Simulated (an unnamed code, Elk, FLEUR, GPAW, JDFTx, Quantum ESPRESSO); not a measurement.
## InP: 6 runs at one level of theory

```xyz
2
Lattice="0.0000 2.9305 2.9305 2.9305 0.0000 2.9305 2.9305 2.9305 0.0000" Properties=species:S:1:pos:R:3 pbc="T T T"
In    0.0000    0.0000    0.0000
P     4.3957    4.3957    4.3957
```

Alike in all runs: task band structure; functional PBEsol; k mesh 8 × 8 × 8; occupations fermi-dirac, width 0.05 eV; no spin polarisation; no spin-orbit coupling. Pressure is positive in compression and, in plane waves, holds the error of the finite cutoff. Gaps are the smaller of the mesh's and the band path's.

```csv
program and potentials,plane-wave cutoff (eV),notes,band gap (eV),pressure (GPa)
"FLEUR, all-electron, FLAPW",-,-,0.61,-
"Quantum ESPRESSO, PseudoDojo 0.4.1 SR PBEsol standard",952,-,0.61,0.70
"GPAW, PAW data sets generated for this functional",600,-,0.61,0.36
"JDFTx, PseudoDojo-SR-PBEsol-0.4.1-standard with smoothed tails",952,-,0.61,-
"unnamed code, all-electron LAPW, scalar-relativistic",-,-,?,?
"Elk, all-electron APW+lo",-,-,0.61,-
```

Question: Estimate from the other rows what the run with the unnamed code, all-electron LAPW, scalar-relativistic gave.

Answer: Band gap 0.61 eV; pressure 0.60 GPa. The other rows, which needn't bracket it: band gap 0.61; pressure 0.36 to 0.70.

Hardware: 6 runs behind this (inputs of 2 atoms), on 1 to 4 threads of Arm Neoverse V1 or Intel Xeon Platinum 8259CL (Skylake/Cascade Lake). The unnamed code was a development build. The version of Quantum ESPRESSO was 7.5.
